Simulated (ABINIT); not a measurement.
# ScAs (Fm-3m) in ABINIT: single point with r2SCAN

Aim: the single point of ScAs with r2SCAN.

Everything below comes from runs of ABINIT 10.8.3 (patched build). Logs are shortened: lines on timing, memory, paths and dates and some standing lists are left out, and cuts for length are marked. The log counts tension as positive stress, the text compression.

### Step 1. The crystal as given

The structure is cubic, space group Fm-3m (No. 225). Conventional cell: a = 5.464 Å, b = 5.464 Å, c = 5.464 Å, α = 90.00°, β = 90.00°, γ = 90.00°. As (site symmetry m-3m) has 6 Sc at 2.73 Å as nearest neighbours. Around Sc (site symmetry m-3m) lie 6 As at 2.73 Å.

### Step 2. Single point, r2SCAN

Contents of run.abi:

```
# Pseudopotentials
pp_dirpath "./"
pseudos "As.GGA_PBE-JTH.xml, Sc.GGA_PBE-JTH.xml"

# Structure
acell 7.3012052915 7.3012052915 7.3012052915
rprim
     0.0000000000     0.7071067812     0.7071067812
     0.7071067812     0.0000000000     0.7071067812
     0.7071067812     0.7071067812     0.0000000000
ntypat 2
znucl 33 21
natom 2
typat 1 2
xred
     0.5000000000     0.5000000000     0.5000000000
     0.0000000000     0.0000000000     0.0000000000

# Plane-wave basis
ecut 18.0
pawecutdg 36.0

# k points
kptopt 1
ngkpt 6 6 6
nshiftk 1
shiftk 0.0 0.0 0.0

# Exchange and correlation
ixc -497498
usekden 1
pawxcdev 0

# Bands and occupations
nband 17
occopt 3
tsmear 0.05 eV

# SCF cycle
nstep 100
tolvrs 1.0e-7

# Output
iomode 3
prtwf 0
prtden 0
prteig 0
prtebands 0
```

Potentials or basis: JTH PAW PBE v2.0.

Run with:

```console
$ abinit run.abi > log 2>&1
```

run.abo:

```text
.Version 10.8.3 of ABINIT
 Symmetries : space group Fm -3 m (#225); Bravais cF (face-center cubic)
================================================================================
 Values of the parameters that define the memory need of the present run
     intxc =       0    ionmov =       0      iscf =      17    lmnmax =      18
     lnmax =       6     mgfft =      30  mpssoang =       3    mqgrid =    3001
     natom =       2  nloc_mem =       2    nspden =       1   nspinor =       1
    nsppol =       1      nsym =      48    n1xccc =       1    ntypat =       2
    occopt =       3   xclevel =       2
       mpw =        1018          nfft =       27000          nkpt =          16
 PAW method is used; the additional fine FFT grid is defined by:
   mgfftf=        40    nfftf =     64000
================================================================================
================================================================================

--------------------------------------------------------------------------------
------------- Echo of variables that govern the present computation ------------
--------------------------------------------------------------------------------
 -outvars: echo values of preprocessed input variables --------
            acell      7.3012052915E+00  7.3012052915E+00  7.3012052915E+00 Bohr
              amu      7.49215900E+01  4.49559100E+01
             ecut      1.80000000E+01 Hartree
              ixc     -497498
         kptrlatt        6    0    0      0    6    0      0    0    6
          kptrlen      4.38072317E+01
            natom           2
            nband          17
            ngfft          30      30      30
          ngfftdg          40      40      40
             nkpt          16
            nstep         100
             nsym          48
           ntypat           2
           occopt           3
        pawecutdg      3.60000000E+01 Hartree
         pawxcdev           0
           prtden           0
        prtebands           0
           prteig           0
          prtkden           1
            prtwf           0
            rprim      0.0000000000E+00  7.0710678120E-01  7.0710678120E-01
                       7.0710678120E-01  0.0000000000E+00  7.0710678120E-01
                       7.0710678120E-01  7.0710678120E-01  0.0000000000E+00
          spgroup         225
           tolvrs      1.00000000E-07
           tsmear      1.83746611E-03 Hartree
            typat      1  2
          usekden           1
           useylm           1
           xangst      2.7319999982E+00  2.7319999982E+00  2.7319999982E+00
                       0.0000000000E+00  0.0000000000E+00  0.0000000000E+00
            xcart      5.1627317726E+00  5.1627317726E+00  5.1627317726E+00
                       0.0000000000E+00  0.0000000000E+00  0.0000000000E+00
             xred      5.0000000000E-01  5.0000000000E-01  5.0000000000E-01
                       0.0000000000E+00  0.0000000000E+00  0.0000000000E+00
            znucl       33.00000   21.00000

================================================================================

 chkinp: Checking input parameters for consistency.

================================================================================
== DATASET  1 ==================================================================

--- !DatasetInfo
iteration_state: {dtset: 1, }
dimensions: {natom: 2, nkpt: 16, mband: 17, nsppol: 1, nspinor: 1, nspden: 1, mpw: 1018, }
cutoff_energies: {ecut:  18.0, pawecutdg:  36.0, }
electrons: {nelect:   2.60000000E+01, charge:   0.00000000E+00, occopt:   3.00000000E+00, tsmear:   1.83746611E-03, }
meta: {optdriver: 0, ionmov: 0, optcell: 0, iscf: 17, paral_kgb: 0, }
...

 Real(R)+Recip(G) space primitive vectors, cartesian coordinates (Bohr,Bohr^-1):
 R(1)=  0.0000000  5.1627318  5.1627318  G(1)= -0.0968480  0.0968480  0.0968480
 R(2)=  5.1627318  0.0000000  5.1627318  G(2)=  0.0968480 -0.0968480  0.0968480
 R(3)=  5.1627318  5.1627318  0.0000000  G(3)=  0.0968480  0.0968480 -0.0968480
 Unit cell volume ucvol=  2.7521283E+02 bohr^3
 Angles (23,13,12)=  6.00000000E+01  6.00000000E+01  6.00000000E+01 degrees

 Coarse grid specifications (used for wave-functions):

 getcut: wavevector=  0.0000  0.0000  0.0000  ngfft=  30  30  30
         ecut(hartree)=     18.000   => boxcut(ratio)=   2.15381

 Fine grid specifications (used for densities):

 getcut: wavevector=  0.0000  0.0000  0.0000  ngfft=  40  40  40
         ecut(hartree)=     36.000   => boxcut(ratio)=   2.02838

--- Pseudopotential description ------------------------------------------------
- pspini: atom type   1  psp file is ./As.GGA_PBE-JTH.xml
 Pseudopotential format is: paw10
 basis_size (lnmax)=  6 (lmn_size= 18), orbitals=   0   0   1   1   2   2
 Spheres core radius: rc_sph= 2.10391912
 Shapefunction is BESSEL type: shapef(r,l)=aa(1,l)*jl(q(1,l)*r)+aa(2,l)*jl(q(2,l)*r)
 Radius for shape functions =  1.70360438
 Compensation charge density is not taken into account in XC energy/potential

- pspini: atom type   2  psp file is ./Sc.GGA_PBE-JTH.xml
 Pseudopotential format is: paw10
 basis_size (lnmax)=  6 (lmn_size= 18), orbitals=   0   0   1   1   2   2
 Spheres core radius: rc_sph= 2.41050872
 Shapefunction is BESSEL type: shapef(r,l)=aa(1,l)*jl(q(1,l)*r)+aa(2,l)*jl(q(2,l)*r)
 Radius for shape functions =  2.10063212
 Compensation charge density is not taken into account in XC energy/potential

   1.01713360E+03                                ecore*ucvol(ha*bohr**3)
--------------------------------------------------------------------------------

================================================================================

--- !BeginCycle
iteration_state: {dtset: 1, }
solver: {iscf: 17, nstep: 100, nline: 4, wfoptalg: 10, }
tolerances: {tolvrs: 1.00E-07, }
...

     iter   Etot(hartree)      deltaE(h)  residm     nres2
 ETOT  1  -149.05491008260    -1.491E+02 4.970E+00 6.158E+00
 ETOT  2  -150.33451236564    -1.280E+00 3.876E-01 1.667E+01
 ETOT  3  -150.27752755403     5.698E-02 5.544E-02 6.743E+00
 ETOT  4  -150.24974935206     2.778E-02 1.095E-02 1.484E+00
 ETOT  5  -150.24238557050     7.364E-03 8.830E-03 4.171E-02
 ETOT  6  -150.24307695389    -6.914E-04 1.722E-01 9.376E-03
 ETOT  7  -150.24309362969    -1.668E-05 9.630E-03 3.789E-03
 ETOT  8  -150.24308453065     9.099E-06 1.660E-03 1.107E-03
 ETOT  9  -150.24308484105    -3.104E-07 3.697E-04 1.770E-04
 ETOT 10  -150.24308465990     1.812E-07 1.301E-04 1.187E-05
 ETOT 11  -150.24308474331    -8.342E-08 1.188E-04 6.858E-07
 ETOT 12  -150.24308474995    -6.633E-09 4.522E-05 3.002E-07
 ETOT 13  -150.24308475015    -2.006E-10 3.811E-05 7.164E-08

 At SCF step   13       nres2   =  7.16E-08 < tolvrs=  1.00E-07 =>converged.

Result for kinetic energy density :

--------------------------------------------------------------------------------
 Total kinetic energy density [Ha/Bohr^3]
)     Maximum=    4.4471E-01  at reduced coord.    0.9750    0.9750    0.9750
)     Minimum=    3.0636E-03  at reduced coord.    0.2500    0.2500    0.2500
   Integrated=    1.0550E+01
--------------------------------------------------------------------------------

 Cartesian components of stress tensor (hartree/bohr^3)
  sigma(1 1)= -2.50143533E-05  sigma(3 2)=  0.00000000E+00
  sigma(2 2)= -2.50143533E-05  sigma(3 1)=  0.00000000E+00
  sigma(3 3)= -2.50143533E-05  sigma(2 1)=  0.00000000E+00

--- !ResultsGS
iteration_state: {dtset: 1, }
comment   : Summary of ground state results
lattice_vectors:
- [  0.0000000,   5.1627318,   5.1627318, ]
- [  5.1627318,   0.0000000,   5.1627318, ]
- [  5.1627318,   5.1627318,   0.0000000, ]
lattice_lengths: [   7.30121,    7.30121,    7.30121, ]
lattice_angles: [ 60.000,  60.000,  60.000, ] # degrees, (23, 13, 12)
lattice_volume:   2.7521283E+02
convergence: {deltae: -2.006E-10, res2:  7.164E-08, residm:  3.811E-05, diffor: null, }
etotal    :  -1.50243085E+02
entropy   :   0.00000000E+00
fermie    :   2.55739238E-01
cartesian_stress_tensor: # hartree/bohr^3
- [ -2.50143533E-05,   0.00000000E+00,   0.00000000E+00, ]
- [  0.00000000E+00,  -2.50143533E-05,   0.00000000E+00, ]
- [  0.00000000E+00,   0.00000000E+00,  -2.50143533E-05, ]
pressure_GPa:   7.3595E-01
xred      :
- [  5.0000E-01,   5.0000E-01,   5.0000E-01, As]
- [  0.0000E+00,   0.0000E+00,   0.0000E+00, Sc]
cartesian_forces: # hartree/bohr
- [ -0.00000000E+00,  -0.00000000E+00,  -0.00000000E+00, ]
- [ -0.00000000E+00,  -0.00000000E+00,  -0.00000000E+00, ]
force_length_stats: {min:   0.00000000E+00, max:   0.00000000E+00, mean:   0.00000000E+00, }
...

 Integrated electronic density in atomic spheres:
 ------------------------------------------------
 Atom  Sphere_radius  Integrated_density
    1        2.10392         12.76705906
    2        2.41051          9.08428519

================================================================================

 ----iterations are completed or convergence reached----

 Mean square residual over all n,k,spin=   33.001E-08; max=  38.114E-06
 reduced coordinates (array xred) for    2 atoms
       0.500000000000      0.500000000000      0.500000000000
       0.000000000000      0.000000000000      0.000000000000
 rms dE/dt=  0.0000E+00; max dE/dt=  0.0000E+00; dE/dt below (all hartree)
    1       0.000000000000      0.000000000000      0.000000000000
    2       0.000000000000      0.000000000000      0.000000000000

 cartesian coordinates (angstrom) at end:
    1      2.73199999818646     2.73199999818646     2.73199999818646
    2      0.00000000000000     0.00000000000000     0.00000000000000

 cartesian forces (hartree/bohr) at end:
    1     -0.00000000000000    -0.00000000000000    -0.00000000000000
    2     -0.00000000000000    -0.00000000000000    -0.00000000000000
 frms,max,avg= 0.0000000E+00 0.0000000E+00   0.000E+00  0.000E+00  0.000E+00 h/b

 cartesian forces (eV/Angstrom) at end:
    1     -0.00000000000000    -0.00000000000000    -0.00000000000000
    2     -0.00000000000000    -0.00000000000000    -0.00000000000000
 frms,max,avg= 0.0000000E+00 0.0000000E+00   0.000E+00  0.000E+00  0.000E+00 e/A
 length scales=  7.301205291500  7.301205291500  7.301205291500 bohr
              =  3.863631449765  3.863631449765  3.863631449765 angstroms
 Fermi (or HOMO) energy (hartree) =   0.25574   Average Vxc (hartree)=  -0.39226
 Eigenvalues (hartree) for nkpt=  16  k points:
 kpt#   1, nband= 17, wtk=  0.00463, kpt=  0.0000  0.0000  0.0000 (reduced coord)
  -1.64075   -1.03913   -1.03913   -1.03858   -1.03858   -1.03858   -0.81814   -0.81814
  -0.81814   -0.18624    0.29235    0.29235    0.29235    0.30596    0.30596    0.30596
   0.31755
      occupation numbers for kpt#   1
   2.00000    2.00000    2.00000    2.00000    2.00000    2.00000    2.00000    2.00000
   2.00000    2.00000    0.00000    0.00000    0.00000    0.00000    0.00000    0.00000
   0.00000
 prteigrs : prtvol=0 or 1, do not print more k-points.

--- !EnergyTerms
iteration_state     : {dtset: 1, }
comment             : Components of total free energy in Hartree
kinetic             :  1.05501711095774E+01
hartree             :  4.31318764571367E+01
xc                  : -5.26749733262237E+00
Ewald energy        : -9.42318047583143E+01
psp_core            :  3.69580731558867E+00
local_psp           : -1.24981490490445E+02
PAW spherical_terms :  1.68599015406463E+01
internal            : -1.50243036158432E+02
'-kT*entropy'       : -5.21756647301478E-05
total_energy        : -1.50243088334097E+02
total_energy_eV     : -4.08832270744815E+03
...

--- !EnergyTermsDC
iteration_state     : {dtset: 1, }
comment             : '"Double-counting" decomposition of free energy'
band_energy         : -1.78372511367511E+01
Ewald energy        : -9.42318047583143E+01
psp_core            :  3.69580731558867E+00
xc_dc               : -4.13333715934575E+01
PAW spherical_terms : -5.36412401549123E-01
internal            : -1.50243032574483E+02
'-kT*entropy'       : -5.21756647301478E-05
total_energy_dc     : -1.50243084750148E+02
total_energy_dc_eV  : -4.08832260992394E+03
...

--- !EnergyTermsWithPAWCore
iteration_state     : {dtset: 1, }
comment             : 'Components of total free energy, including PAW core contributions'
Total energy        : -3.02580559132588E+03
Total energy DC     : -3.02580558774193E+03
Total energy (eV)   : -8.23363646508175E+04
Total energy DC (eV): -8.23363645532933E+04
...

 Cartesian components of stress tensor (hartree/bohr^3)
  sigma(1 1)= -2.50143533E-05  sigma(3 2)=  0.00000000E+00
  sigma(2 2)= -2.50143533E-05  sigma(3 1)=  0.00000000E+00
  sigma(3 3)= -2.50143533E-05  sigma(2 1)=  0.00000000E+00

-Cartesian components of stress tensor (GPa)         [Pressure=  7.3595E-01 GPa]
- sigma(1 1)= -7.35947681E-01  sigma(3 2)=  0.00000000E+00
- sigma(2 2)= -7.35947681E-01  sigma(3 1)=  0.00000000E+00
- sigma(3 3)= -7.35947681E-01  sigma(2 1)=  0.00000000E+00

== END DATASET(S) ==============================================================
================================================================================

 -outvars: echo values of variables after computation  --------
            acell      7.3012052915E+00  7.3012052915E+00  7.3012052915E+00 Bohr
           etotal     -1.5024308475E+02
            fcart     -0.0000000000E+00 -0.0000000000E+00 -0.0000000000E+00
                      -0.0000000000E+00 -0.0000000000E+00 -0.0000000000E+00
            rprim      0.0000000000E+00  7.0710678120E-01  7.0710678120E-01
                       7.0710678120E-01  0.0000000000E+00  7.0710678120E-01
                       7.0710678120E-01  7.0710678120E-01  0.0000000000E+00
           strten     -2.5014353255E-05 -2.5014353255E-05 -2.5014353255E-05
                       0.0000000000E+00  0.0000000000E+00  0.0000000000E+00
           xangst      2.7319999982E+00  2.7319999982E+00  2.7319999982E+00
                       0.0000000000E+00  0.0000000000E+00  0.0000000000E+00
             xred      5.0000000000E-01  5.0000000000E-01  5.0000000000E-01
                       0.0000000000E+00  0.0000000000E+00  0.0000000000E+00
 Calculation completed.
```

Wall time 52 s (1 thread of Arm Neoverse V1, shared host); peak memory 0.12 GiB.

Results:

| Property | Result |
| --- | --- |
| Free energy | -4088.3226 eV |
| Pressure | 0.7 GPa |
| Band gap on the k mesh | none (metal or under the smearing width) |
| Valence electrons inside the program's atomic spheres | As 12.77; Sc 9.08 |

Levels at points of the mesh, in eV from the Fermi level:
```tsv
k point	band 9	band 10	band 11	band 12	band 13	band 14	band 15	band 16	band 17
(0.00, 0.00, 0.00)	-29.22	-12.03	1.00	1.00	1.00	1.37	1.37	1.37	1.68
(0.50, 0.00, 0.00)	-29.22	-10.28	-4.89	-1.94	-1.94	2.92	2.92	3.40	4.76
(0.50, 0.50, 0.00)	-29.25	-10.41	-3.76	-0.94	-0.94	-0.19	2.36	3.36	3.36
```

Caveat: totals of a meta-GGA on PAW files have another zero than those of a GGA; the PAW data sets were made with another functional, which shifts forces and pressure a little.
